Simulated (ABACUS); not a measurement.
Crystal: AlPt.

```
CELL_PARAMETERS angstrom
3.09155 0.00000 0.00000
0.00000 3.09155 0.00000
0.00000 0.00000 3.09155
ATOMIC_POSITIONS crystal
Pt 0.50000 0.50000 0.50000
Al 0.00000 0.00000 0.00000
```

Measurements of this composition are mostly on another form, of space group No. 198.

| Property | Result |
| --- | --- |
| Program | ABACUS 3.10.1 |
| Task | single point |
| Functional | PBE |
| Potentials or basis | PseudoDojo NC SR 0.4.1 PBE standard |
| Cutoff | 1143 eV |
| Density cutoff | 4572 eV |
| Basis | plane waves |
| k mesh | 9 × 9 × 9 |
| Occupations | fermi-dirac, width 0.05 eV |
| Spin | no spin polarisation |

On this cell: pressure -0.6 GPa; largest force zero by symmetry; band gap on the k mesh none (metal or under the smearing width).

The same run follows on a disturbed copy (atoms moved at random, drawn with an rms of 0.05 Å):

```
Pt Al
1.0
     3.09155    0.00000    0.00000
     0.00000    3.09155    0.00000
     0.00000    0.00000    3.09155
Pt Al
1 1
Direct
  0.50628 0.51970 0.49067
  0.99902 0.99472 0.00385
```

**Question.** What does the disturbed cell give?

**Answer.** The energy (extrapolated to zero smearing) moves by +7.8 meV/atom; pressure -0.1 GPa; largest force 0.353 eV/Å; band gap on the k mesh none (metal or under the smearing width).

Forces in eV/Å, atoms in the order of the input:
```
Pt  -0.090 -0.301  0.162
Al   0.090  0.301 -0.162
```

Stress tensor (GPa, compression positive):
```
 0.05  0.22 -0.12
 0.22 -0.19 -0.41
-0.12 -0.41 -0.01
```

Of two timed runs behind this (PBE single point; inputs of 2 atoms), the shorter needed 5 s of wall time and the longer 48 s, on 4 MPI ranks of Intel Xeon 6975P-C (Granite Rapids). Launch command: `OMP_NUM_THREADS=1 mpirun -np 4 abacus > log`. The hosts were shared with other jobs.
